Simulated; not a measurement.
Crystal: YbNi2.

```xyz
6
Lattice="0.0000 3.5495 3.5495 3.5495 0.0000 3.5495 3.5495 3.5495 0.0000" Properties=species:S:1:pos:R:3 pbc="T T T"
Yb    5.3243    5.3243    5.3243
Yb    3.5495    3.5495    3.5495
Ni    2.6621    0.8874    2.6621
Ni    2.6621    2.6621    0.8874
Ni    0.8874    2.6621    2.6621
Ni    0.8874    0.8874    0.8874
```

Program: an electronic-structure code. Alike in all runs: task band structure; potentials or basis built-in PAW; cell as given; smearing fermi-dirac 0.05 eV.

Order these runs on this cell by their pressure, lowest first.
A. level PBEsol; spin collinear, ferromagnetic start; k mesh 7 × 7 × 7; cutoff (eV) 420
B. level RPBE; spin collinear, ferromagnetic start; k mesh 7 × 7 × 7; cutoff (eV) 420
C. level LDA; spin non-collinear, ferromagnetic start, SOC; k mesh 5 × 5 × 5; cutoff (eV) 420
D. level r2SCAN; spin non-collinear, ferromagnetic start, SOC; k mesh 5 × 5 × 5; cutoff (eV) 500
E. level BLYP; spin collinear, ferromagnetic start; k mesh 7 × 7 × 7; cutoff (eV) 420

C (-10.3 GPa), A (-4.7 GPa), D (-2.7 GPa), B (6.1 GPa), E (7.7 GPa).

Caveats: the PAW data sets come from PBE, with cores solved anew for the run's functional, which leaves a small shift of forces and pressure; the starting moments weren't kept (some runs); the magnetic or orbital state may not be the lowest (some runs); the thresholds are loose for stress (some runs).

Time and hardware: 5 timed runs behind this (inputs of 6 atoms) took 2 to 21 min of wall time each (median 2.4 min), on 2 threads of Intel Xeon at 2.5 GHz (Skylake/Cascade Lake). Of these: BLYP band structure, 2 min; r2SCAN band structure with spin-orbit coupling, 21 min. This isn't a like-for-like benchmark. The hosts were shared, and the program was a development build.
